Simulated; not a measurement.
Runs of the program on MnCl2 (Scacchite). Symmetry: R-3m, No. 166, trigonal system. Conventional cell: a = 3.686 Å, b = 3.686 Å, c = 17.470 Å, α = 90.00°, β = 90.00°, γ = 120.00°. Mn (site symmetry -3m) is surrounded by 6 Cl at 2.58 Å. Cl (site symmetry 3m) has 3 Mn at 2.58 Å as nearest neighbours.

```csv
spin,fixed moment (μB),pressure (GPa),moment (μB),largest force (eV/Å)
"collinear, ferromagnetic start",4.0,-4.3,4.00,0.79
"collinear, program default start",0.0,-11.3,0.00,1.75
"collinear, ferromagnetic start",2.0,-7.7,2.00,1.32
"collinear, ferromagnetic start",1.0,-6.7,1.00,1.23
"collinear, ferromagnetic start",5.0,-0.6,5.00,(a)
"collinear, ferromagnetic start",8.0,18.5,8.00,(b)
"collinear, ferromagnetic start",6.0,6.9,6.00,0.62
"collinear, ferromagnetic start",3.0,-7.1,3.00,1.16
```

Alike in all rows: task single point; level PBE; potentials or basis built-in PAW; cell as given; k mesh 7 × 7 × 7; cutoff (eV) 420; smearing fermi-dirac 0.05 eV.

Q: Fill in the values left out.

A: (a) 0.53; (b) 2.35.

Caveats: the cell's inner coordinates are idealised or old, which leaves forces on the atoms; the total moment is fixed, so each spin has its own Fermi level; the thresholds are loose for stress; a cell with one magnetic atom can't hold antiferromagnetic order, which such compounds often take (some runs).

Timing: 8 timed runs behind this (PBE single point; inputs of 3 atoms) took 2.6 to 7.2 s of wall time each (median 5.3 s), on 2 threads of Arm Neoverse V2. Launch command: `dft run input.yaml --threads 2 --pin off --max-ram 5632MiB --backend cpu --events-out ev --progress --plain --runs-dir out`. The hosts were shared, so the times are rough. The program was a development build.
